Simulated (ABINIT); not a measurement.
Runs of ABINIT 10.8.3 (patched build) on ZrSeS. Symmetry: P3m1, No. 156, trigonal system. Conventional cell: a = 3.750 Å, b = 3.750 Å, c = 6.235 Å, α = 90.00°, β = 90.00°, γ = 120.00°. Around Zr (site symmetry 3m) lie 3 S at 2.57 Å and 3 Se at 2.70 Å. Se (site symmetry 3m) has 3 Zr at 2.70 Å as nearest neighbours. S (site symmetry 3m) is surrounded by 3 Zr at 2.57 Å. The cell comes from a database or a generator and needn't be the stable form of this composition.

```tsv
task	level	potentials or basis	cell	k mesh	cutoff (eV)	cell freedom (optcell)	cutoff smearing ecutsm (Ha)	optimiser (ionmov)	force stop (Ha/bohr)	fine-grid cutoff	gap on the mesh (eV)	pressure (GPa)	relaxed volume (Å³/atom)	largest force (eV/Å)
relaxation of cell and atoms	LDA	JTH PAW LDA v2.0	relaxed	8 × 8 × 5	544	2	0.5	22	0.0001	1088.46 eV	0.31	0.0	(c)	-
band structure	PBEsol	JTH PAW PBE v2.0	as given	8 × 8 × 5	544	-	-	-	-	1088.46 eV	0.65	-2.5	-	(a)
band structure	TB-mBJ	JTH PAW LDA v2.0	as given	7 × 7 × 4	653	-	-	-	-	1251.72 eV	(b)	-	-	-
band structure	LDA	JTH PAW LDA v2.0	as given	8 × 8 × 5	544	-	-	-	-	1088.46 eV	0.61	-4.5	-	0.33
relaxation of cell and atoms	PBEsol	JTH PAW PBE v2.0	relaxed	8 × 8 × 5	544	2	0.5	2	0.0005	1088.46 eV	0.41	0.0	23.60	0.02
```

Alike in all rows: no spin polarisation; smearing fermi-dirac 0.05 eV.

Question: Estimate the missing entries.

Answer: (a) 0.17; (b) 1.23; (c) 22.32.

Caveats: the PAW data sets were made with another functional, which shifts forces and pressure a little (some runs); an odd mesh through Γ misses points on the zone boundary, where band edges often lie (some runs); this functional lacks dispersion, which binds the layers, so the pressure and a relaxed spacing across them are unreliable (some runs); the constant c of TB-mBJ comes from the pseudo density here, which moves gaps by up to 0.3 eV between sets of potentials (some runs).

A k mesh can miss the band edges, and the runs leave out spin-orbit coupling on Se, Zr.

Runs at the PBE level aren't shown here.

Wall time of the runs with 3 atoms in the input: LDA band structure, 85 s; PBEsol band structure, 1.8 min; LDA cell relaxation, 5 min; TB-mBJ band structure, 5.2 min; PBEsol cell relaxation, 11 min. They ran on one thread of AMD EPYC 9R45 (Zen 5) or Intel Xeon Platinum 8488C (Sapphire Rapids). Launch command: `abinit run.abi > log 2>&1`. This isn't a like-for-like benchmark. The hosts were shared, so the times are rough.
